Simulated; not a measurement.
**Sensitivity of the gradients in SrAl2S4 to the input**

Cell: a computed structure from the Materials Project (it need not be an observed phase), taken as it stands.

Space group Cccm (No. 66); a = 5.9309, b = 10.5462, c = 10.5869 Å.

```csv
site,Wyckoff,site symmetry,x,y,z
Sr,4b,222,0.5000,0.0000,0.7500
Al,8l,..m,0.5011,0.7394,0.5000
S7,8l,..m,0.2659,0.9108,0.5000
S11,8k,..2,0.2500,0.7500,0.8389
```

One atom of each set is listed; the run and its k-mesh use a cell of 14 atoms with edges of 6.05, 6.05, 10.59 Å.

Reference run. Level of theory: DFT, PBE, plane waves and PAW, scalar-relativistic, 420 eV cutoff, Γ-centred 6×6×3 k-points, Fermi–Dirac smearing 0.02 eV.

Question: The input is changed as follows: `basis.ecutwfc`: not typed → 250 eV. What happens to V_zz (10²¹ V/m²) and η?

Answer: 

| site | V_zz reference | η reference | V_zz changed | η changed |
| --- | --- | --- | --- | --- |
| Sr | 3.72 | 0.32 | 3.53 | 0.33 |
| Al | -1.30 | 0.26 | -1.33 | 0.26 |
| S7 | -4.64 | 0.82 | -4.55 | 0.83 |
| S11 | -4.65 | 0.74 | -4.56 | 0.76 |

The largest change of V_zz is on Sr, from 3.72 to 3.53. In per cent, |V_zz| changes by -5 on Sr, +2 on Al, -2 on S (all sites that start above 0.5). SCF iterations: 6 and 6. New warnings: cutoff below recommended. In the changed run the cutoff of 250 eV lies below the one recommended for these PAW files, so its values aren't converged ones.

On the reference run: The largest force is 0.3 eV/Å, so the atoms aren't at the calculated equilibrium and relaxing them would move these values. Without spin–orbit coupling (the program notes it for Sr) the gradients can shift by some per cent, and by up to a factor of two, as the program warns.

Cost: of two timed runs behind this (inputs of 14 atoms), the shorter took 21 s of wall time and the longer 39 s, on one thread of Arm Neoverse V1. Launch command: `dft run input.yaml --threads 1 --pin off --max-ram 2560MiB --backend cpu --events-out ev --progress --plain --runs-dir out`. The hosts were shared with other jobs. The program was a development build.
